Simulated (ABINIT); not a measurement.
**MoPt: relaxation of cell and atoms with LDA**

MoPt:

```
Pt Mo
1.0
     2.82147    0.00000    0.00000
    -1.41074    2.44347    0.00000
     0.00000    0.00000    4.52709
Pt Mo
1 1
Direct
  0.33333 0.66667 0.50000
  0.66667 0.33333 0.00000
```

The cell comes from a database or a generator and needn't be the stable form of this composition.

* Program: ABINIT 10.8.3 (patched build)
* Task: relaxation of cell and atoms
* Functional: LDA
* Potentials or basis: JTH PAW LDA v2.0
* Cutoff: 435 eV
* k mesh: 8 × 8 × 4
* Occupations: fermi-dirac, width 0.05 eV
* Spin: no spin polarisation
* Cell freedom (optcell): 2
* Optimiser (ionmov): 2
* Cutoff smearing ecutsm (Ha): 0.5
* Force stop (Ha/bohr): 2e-05
* Fine-grid cutoff: 870.764 eV

The relaxed volume is 14.74 Å³/atom. The relaxed cell is a = 2.749 Å, b = 2.749 Å, c = 4.504 Å, α = 90.00°, β = 90.00°, γ = 120.00° and the space group after relaxing (to 0.05 Å) is P-6m2 (No. 187). The energy gained by relaxing is 46.8 meV/atom, the ionic steps are 7 and the pressure after relaxing is 0.0 GPa. The band gap on the k mesh is none (metal or under the smearing width).

Step by step:
```tsv
step	energy change (eV)	largest force (eV/Å)	pressure (GPa)	volume (Å³)
1	0.0000	0.0000	-15.17	31.21
2	-0.0858	0.0000	-2.91	29.78
3	-0.0914	0.0000	0.58	29.43
4	-0.0929	0.0000	0.70	29.42
5	-0.0936	0.0000	0.14	29.47
6	-0.0936	0.0000	0.01	29.48
7	-0.0936	0.0000	0.00	29.48
```

Final structure:
```xyz
2
Lattice="2.7493 0.0000 0.0000 -1.3746 2.3809 0.0000 0.0000 0.0000 4.5038" Properties=species:S:1:pos:R:3 pbc="T T T"
Pt    0.0000    1.5873    2.2519
Mo    1.3746    0.7936    0.0000
```

Wall time 34 s on 4 MPI ranks on Arm Neoverse V1 (shared host), peak memory 0.32 GiB a rank.

The run has no spin-orbit coupling, so splittings on Pt are missing.
